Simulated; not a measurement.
Runs of the program on TePt. Symmetry: R-3m, No. 166, trigonal system. The conventional cell has a = 3.963 Å, b = 3.963 Å, c = 19.983 Å, α = 90.00°, β = 90.00°, γ = 120.00°. Pt (site symmetry 3m) has 3 Te at 2.59 Å and 3 Pt at 2.72 Å as nearest neighbours. Around Te (site symmetry 3m) lie 3 Pt at 2.59 Å.

```csv
task,level,U,cell,k mesh,cutoff (eV),smearing,points for each segment of the path,hubbard projectors,double counting,mesh quality,gap on the mesh (eV),pressure (GPa),relaxed volume (Å³/atom),largest force (eV/Å)
band structure,HSE03,-,as given,4 × 4 × 4,420,fermi-dirac 0.05 eV,4,-,-,coarse,none,-,-,0.28
band structure,BLYP,-,as given,8 × 8 × 8,420,fermi-dirac 0.05 eV,14,-,-,not flagged,none,(a),-,0.82
relaxation of cell and atoms,BLYP,-,relaxed,8 × 8 × 8,420,fermi-dirac 0.05 eV,-,-,-,not flagged,-,0.0,27.12,-
density of states,r2SCAN0,-,as given,4 × 4 × 4,500,fermi-dirac 0.1 eV,-,-,-,coarse,none,-,-,(b)
relaxation of cell and atoms,PBEsol+D3(BJ)+ATM,-,relaxed,8 × 8 × 8,420,fermi-dirac 0.05 eV,-,-,-,not flagged,none,0.0,(c),-
band structure,PBEsol+U,Pt d U = 3 eV,as given,8 × 8 × 8,420,fermi-dirac 0.05 eV,14,ortho-atomic (the default),fll (the default),not flagged,none,-0.4,-,0.17
relaxation of cell and atoms,LDA,-,relaxed,8 × 8 × 8,420,fermi-dirac 0.05 eV,-,-,-,not flagged,-,0.0,21.94,-
```

Alike in all rows: potentials or basis built-in PAW; no spin polarisation.

Q: Fill in the values left out.

A: (a) 12.7; (b) 0.24; (c) 21.44.

Caveats: some runs use coarse meshes; the PAW data sets come from PBE, with cores solved anew for the run's functional, which leaves a small shift of forces and pressure; the plane-wave basis is chosen anew once the cell has moved, so the energies of steps on either side of that aren't comparable (some runs); the potentials were made for another functional, which shifts forces and pressure (some runs); the volume moved by over 15 % (some runs); the volume moved by +20 % from the deposited cell, more than functionals usually miss (some runs); the density of states is complete only up to the lowest level of the last band computed (some runs); pairwise dispersion overbinds metals, which lowers pressure and volume (some runs).

A k mesh can miss the band edges, and the runs leave out spin-orbit coupling on Pt, Te.

A gap of «none» marks a metal or a gap under the smearing width.

Not every run made on this cell is shown here.

Time and hardware: 7 timed runs behind this (inputs of 4 atoms) took 11 s to 4.9 min of wall time each (median 34 s), on 2 threads of various AMD EPYC and Intel Xeon processors. Among them: BLYP band structure, 11 s; PBEsol+U band structure, 14 s; LDA cell relaxation, 18 s; BLYP cell relaxation, 48 s; HSE03 band structure, 4.9 min. Launch command: `dft run input.yaml --threads 2 --pin off --max-ram 5632MiB --backend cpu --events-out ev --progress --plain --runs-dir out`. Each time covers all that its run computed. The hosts were shared, so the times are rough. The program was a development build.
